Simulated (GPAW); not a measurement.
# WSeS (P-3m1) in GPAW: reference runs, part 2 of 2

GPAW 26.7.0. Earlier steps stand in the parts before.

### Step 3. Single point, PBEsol (atoms moved at random, drawn with an rms of 0.05 Å)

File run.py:

```python
from ase import Atoms
from ase.dft.bandgap import bandgap
from ase.io import write
from ase.units import GPa
from gpaw import GPAW, PW, setup_paths

setup_paths.insert(0, '.')

atoms = Atoms(['W', 'W', 'Se', 'Se', 'S', 'S'],
              cell=[[3.2481130316, 0.0, 0.0],
                    [-1.6240565158, 2.8129483997, 0.0],
                    [0.0, 0.0, 13.4587627587]],
              scaled_positions=[[0.659287, 0.310176, 0.744427],
                                [0.309256, 0.660722, 0.257355],
                                [0.651656, 0.319433, 0.128888],
                                [0.326774, 0.671793, 0.864459],
                                [0.332065, 0.667037, 0.629295],
                                [0.673641, 0.338749, 0.36881]],
              pbc=True)

calc = GPAW(mode=PW(600),
            xc='PBEsol',
            kpts={'size': (9, 9, 2), 'gamma': True},
            occupations={'name': 'fermi-dirac', 'width': 0.05},
            nbands=46,
            convergence={'density': 1e-05, 'energy': 1e-05},
            maxiter=150,
            txt='gpaw.txt')
atoms.calc = calc
energy = atoms.get_potential_energy()
forces = atoms.get_forces()
stress = atoms.get_stress()
calc.write('gs.gpw')
write('result.traj', atoms)
print(f'Energy: {energy:.6f} eV')
print('Forces (eV/A):')
print(forces.round(4))
print('Stress (GPa):', (stress / GPa).round(3))
print('Fermi level:', round(calc.get_fermi_level(), 4), 'eV')
print(f'Gap: {bandgap(calc)[0]:.4f} eV, direct: {bandgap(calc, direct=True)[0]:.4f} eV')
```

Potentials or basis: PAW data sets generated in the run's folder for this functional, pw.

Run with:

```
$ gpaw-setup -f PBEsol S Se W
$ OMP_NUM_THREADS=1 python run.py
```

gpaw.txt:

```text
__  _  _
 | _ |_)|_||  |
 |__||  | ||/\| - 26.7.0

Input parameters:
  mode=PW(ecut=600.0),
  convergence={'density': 1e-05, 'energy': 1e-05},
  kpts=MonkhorstPack(size=(9, 9, 2), gamma=True),
  maxiter=150,
  nbands=46,
  occupations=Occupations(name='fermi-dirac', width=0.05),
  xc=XC(name='PBEsol')

Diagonalizing LCAO Hamiltonian
Converting LCAO to pw mode

        Se

           W

        S

           S

        W

           Se

Atoms  # Å, Bohr magnetons
|   | symbol |         x |        y |         z |    initial magnetic moments |
|---|--------|-----------|----------|-----------|-----------------------------|
| 0 |      W |  1.637695 | 0.872509 | 10.019066 | ( 0.0000,  0.0000,  0.0000) |
| 1 |      W | -0.068551 | 1.858577 |  3.463680 | ( 0.0000,  0.0000,  0.0000) |
| 2 |     Se |  1.597875 | 0.898549 |  1.734673 | ( 0.0000,  0.0000,  0.0000) |
| 3 |     Se | -0.029631 | 1.889719 | 11.634549 | ( 0.0000,  0.0000,  0.0000) |
| 4 |      S | -0.004721 | 1.876341 |  8.469532 | ( 0.0000,  0.0000,  0.0000) |
| 5 |      S |  1.637915 | 0.952883 |  4.963726 | ( 0.0000,  0.0000,  0.0000) |

Unit cell  # Å
| periodic |         x |        y |         z |   lengths |     angles |
|----------|-----------|----------|-----------|-----------|------------|
|      yes |  3.248113 | 0.000000 |  0.000000 |  3.248113 |  90.000000 |
|      yes | -1.624057 | 2.812948 |  0.000000 |  3.248113 |  90.000000 |
|      yes |  0.000000 | 0.000000 | 13.458763 | 13.458763 | 120.000000 |

Number of symmetries: 1
Symmetry operations  # r_c * U_cc + t_c -> r_c
|   | kind |            matrix            |
|---|------|------------------------------|
| 0 |  E   |  1, 0, 0,  0, 1, 0,  0, 0, 1 |

BZ-sampling:
  Number of BZ points: 162
  Number of IBZ points: 82

  Monkhorst-Pack size: [9, 9, 2]
  Monkhorst-Pack shift: [0.0, 0.0, 0.25]

K-points  # in reciprocal-cell coordinates
|     |                                coordinates |     weight |
|-----|--------------------------------------------|------------|
|   0 | (  0.00000000,   0.00000000,   0.00000000) | 0.00617284 |
|   1 | (  0.00000000,   0.00000000,   0.50000000) | 0.00617284 |
|   2 | (  0.00000000,   0.11111111,   0.00000000) | 0.01234568 |
|   3 | (  0.00000000,   0.11111111,   0.50000000) | 0.01234568 |
|   4 | (  0.00000000,   0.22222222,   0.00000000) | 0.01234568 |
|   5 | (  0.00000000,   0.22222222,   0.50000000) | 0.01234568 |
|   6 | (  0.00000000,   0.33333333,   0.00000000) | 0.01234568 |
|   7 | (  0.00000000,   0.33333333,   0.50000000) | 0.01234568 |
|   8 | (  0.00000000,   0.44444444,   0.00000000) | 0.01234568 |
|   9 | (  0.00000000,   0.44444444,   0.50000000) | 0.01234568 |
| ... |                                            |            |
|  81 | (  0.44444444,   0.44444444,   0.50000000) | 0.01234568 |

Plane wave coefficients: 4182
Cutoff: 600.0 eV

Spin-components: 1 (collinear spins)
Bands:           46
Projectors:      32
Spin-degeneracy: 2
Datatype:        complex128

Parallelization:
  kpt:    1
  domain: 1
  band:   1

Density:
  Valence electrons: 52.0
  Components: 1
  Grid points: [20 20 80]
  Charge: 0.0  # |e|

Potential:
  Grid points: [20 20 80]

species:
  W:
    name:    Tungsten
    Z:       74.0
    valence: 14
    core:    60
    charge:  0.0  # [|e|]
    compensation charges:
      type: gauss
      rc: 0.40  # [Å]
      lmax: 2
    cutoffs:
      filter: 2.36  # [Å]
      core: 3.02  # [Å]
    projectors
    | kind |    occ | energy [eV] | rcut [Å] |
    |------|--------|-------------|----------|
    |   5s |  2.000 |     -78.864 |    1.344 |
    |   6s |  2.000 |      -5.730 |    1.344 |
    |   5p |  6.000 |     -43.252 |    1.355 |
    |   6p |  0.000 |      -1.338 |    1.355 |
    |   5d |  4.000 |      -4.526 |    1.228 |
    |    d |        |      22.686 |    1.228 |

    Using partial waves for W as LCAO basis

  Se:
    name:    Selenium
    Z:       34.0
    valence: 6
    core:    28
    charge:  0.0  # [|e|]
    compensation charges:
      type: gauss
      rc: 0.27  # [Å]
      lmax: 2
    cutoffs:
      filter: 1.77  # [Å]
      core: 2.67  # [Å]
    projectors
    | kind |    occ | energy [eV] | rcut [Å] |
    |------|--------|-------------|----------|
    |   4s |  2.000 |     -17.281 |    0.847 |
    |   4p |  4.000 |      -6.511 |    1.005 |
    |    s |        |       9.930 |    0.847 |
    |    p |        |      20.700 |    1.005 |
    |    d |        |       0.000 |    0.847 |

    Using partial waves for Se as LCAO basis

  S:
    name:    Sulfur
    Z:       16.0
    valence: 6
    core:    10
    charge:  0.0  # [|e|]
    compensation charges:
      type: gauss
      rc: 0.24  # [Å]
      lmax: 2
    cutoffs:
      filter: 1.77  # [Å]
      core: 1.66  # [Å]
    projectors
    | kind |    occ | energy [eV] | rcut [Å] |
    |------|--------|-------------|----------|
    |   3s |  2.000 |     -17.192 |    0.974 |
    |   3p |  4.000 |      -6.978 |    0.979 |
    |    s |        |      10.020 |    0.974 |
    |    p |        |      20.234 |    0.979 |
    |    d |        |       0.000 |    0.900 |

    Using partial waves for S as LCAO basis

Reference energy: -1031082.604217  # eV

eigensolver:
  PPCG
  Converge bands: occupied
  niter=2

density mixing:
  MSR1-Mixer
  Pratt-step length: 0.05
  Maximum mixing coefficient: 0.75
  Old densities: 10
  SVD Regularization: 0.005
  Good broyden scale: 1.0
  Trust region scale: 1.0
  Backstep threshold: 4.0
  History deletion threshold: 6.0
  Fourier metric: weight=20.0, sigma=0.015

occupation numbers:
  Fermi-Dirac:
    width: 0.0500  # eV

poisson solver:
  ecut: 4800.0  # eV

xc functional:
  name: PBEsol with 2 nearest neighbor stencil

convergence criteria:
- Maximum integral of absolute [dens]ity change: 1e-05 electrons / valence electron
- Maximum [total energy] change in last 3 cyles: 1e-05 eV / valence electron
- Maximum integral of absolute [eigenst]ate change: 4e-08 eV^2 / valence electron
maximum number of iterations: 150

SCF iterations
|iter     | |      energy | eigst |  dens |
|---------|-|-------------|-------|-------|
|iter:   1| |  -45.807662 | +0.37 |       |
|iter:   2| |  -45.967313 | -1.57 | -1.23 |
|iter:   3| |  -47.407821 | -1.06 | -1.24 |
|iter:   4| |  -45.643850 | -1.32 | -1.17 |
|iter:   5| |  -45.687253 | -2.25 | -1.61 |
|iter:   6| |  -45.483701 | -2.62 | -1.65 |
|iter:   7| |  -45.472325 | -3.41 | -1.97 |
|iter:   8| |  -45.469119 | -4.16 | -2.52 |
|iter:   9| |  -45.468925 | -4.74 | -2.88 |
|iter:  10| |  -45.468821c| -5.42 | -3.21 |
|iter:  11| |  -45.468812c| -6.40 | -3.62 |
|iter:  12| |  -45.468812c| -7.44c| -4.20 |
|iter:  13| |  -45.468812c| -8.03c| -4.85 |
|iter:  14| |  -45.468812c| -8.59c| -5.50c|

Converged in 14 steps
Energy contributions relative to reference atoms: (reference = -1031082.604217)

Energy contributions:
  Kinetic:          34.850527
  Coulomb:         -37.766321
  Zero:              0.081773
  External:          0.000000
  Xc:              -42.634792
  Entropy:          -0.000001
  Spinorbit:         0.000000
  ----------------------------
  Free energy:     -45.468813
  Extrapolated:    -45.468812

dipole moment: (-0.514919, -0.537221, -0.157953)  # |e|*Ang

Fermi level: 8.106
Eigenvalues  # (at kpt = [0.000, 0.000, 0.000])
| band index |      eig [eV] | occ [0-2] |
|------------|---------------|-----------|
|          0 |       -66.617 |     2.000 |
|        ... |               |           |
|         18 |         4.398 |     2.000 |
|         19 |         5.272 |     2.000 |
|         20 |         5.708 |     2.000 |
|         21 |         5.842 |     2.000 |
|         22 |         5.979 |     2.000 |
|         23 |         6.172 |     2.000 |
|         24 |         6.796 |     2.000 |
|         25 |         7.610 |     2.000 |
|         26 |         9.591 |     0.000 |
|         27 |         9.789 |     0.000 |
|         28 |         9.980 |     0.000 |
|         29 |        10.172 |     0.000 |
|         30 |        10.414 |     0.000 |
|         31 |        10.470 |     0.000 |
|         32 |        10.568 |     0.000 |
|         33 |        10.651 |     0.000 |
|        ... |               |           |
|         45 |        19.587 |     0.000 |

Gap: 1.085 eV
Transition (v -> c):
  (s=0, k=0, n=25, [0.00, 0.00, 0.00]) -> (s=0, k=61, n=26, [0.33, 0.33, 0.50])
Direct/indirect transitions are different
Direct gap: 1.513 eV
Transition at: (s=0, k=60, n=25, [0.33, 0.33, 0.00])

Forces  # eV/Ang
|        x |        y |        z |
|----------|----------|----------|
| -0.62864 |  1.55678 | -1.75542 |  # W    0
|  1.28444 |  0.17635 | -0.87580 |  # W    1
| -0.35813 |  0.18356 |  0.48668 |  # Se   2
|  0.43259 | -0.89604 |  1.46448 |  # Se   3
|  0.19340 | -0.66029 |  0.29796 |  # S    4
| -0.92368 | -0.36036 |  0.38204 |  # S    5

Stress tensor  # eV/Ang^3
|         x |         y |         z |
|-----------|-----------|-----------|
|  0.018337 | -0.006190 |  0.002933 |
| -0.006190 |  0.009846 |  0.010332 |
|  0.002933 |  0.010332 | -0.009865 |

# Writing to gs.gpw (mode='')
```

Run time: 4.8 min. Hardware: 1 thread of Arm Neoverse V2, shared host; peak memory 0.53 GiB.

Results:

| Property | Result |
| --- | --- |
| Free energy | -45.4688 eV |
| Pressure | -1.0 GPa |
| Largest force | 2.429 eV/Å |
| Band gap on the k mesh | 1.08 eV, indirect (least direct gap 1.51 eV) |

Forces in eV/Å, atoms in the order of the input:
```
W   -0.629  1.557 -1.755
W    1.284  0.176 -0.876
Se  -0.358  0.184  0.487
Se   0.433 -0.896  1.464
S    0.193 -0.660  0.298
S   -0.924 -0.360  0.382
```

Stress tensor (GPa, compression positive):
```
-2.94  0.99 -0.47
 0.99 -1.58 -1.66
-0.47 -1.66  1.58
```

Levels at points of the mesh, in eV from the valence-band top:
| k point | band 22 | band 23 | band 24 | band 25 | band 26 | band 27 | band 28 | band 29 | band 30 | band 31 |
| --- | --- | --- | --- | --- | --- | --- | --- | --- | --- | --- |
| (0.00, 0.00, 0.00) | -1.77 | -1.63 | -1.44 | -0.81 | 0.00 | 1.98 | 2.18 | 2.37 | 2.56 | 2.80 |
| (0.00, 0.00, 0.50) | -1.90 | -1.65 | -1.44 | -0.43 | -0.13 | 1.98 | 2.18 | 2.37 | 2.56 | 2.80 |

Caveat: spin-orbit coupling is left out, which moves the levels of the heavy elements; an odd mesh through Γ misses points on the zone boundary, where band edges often lie.
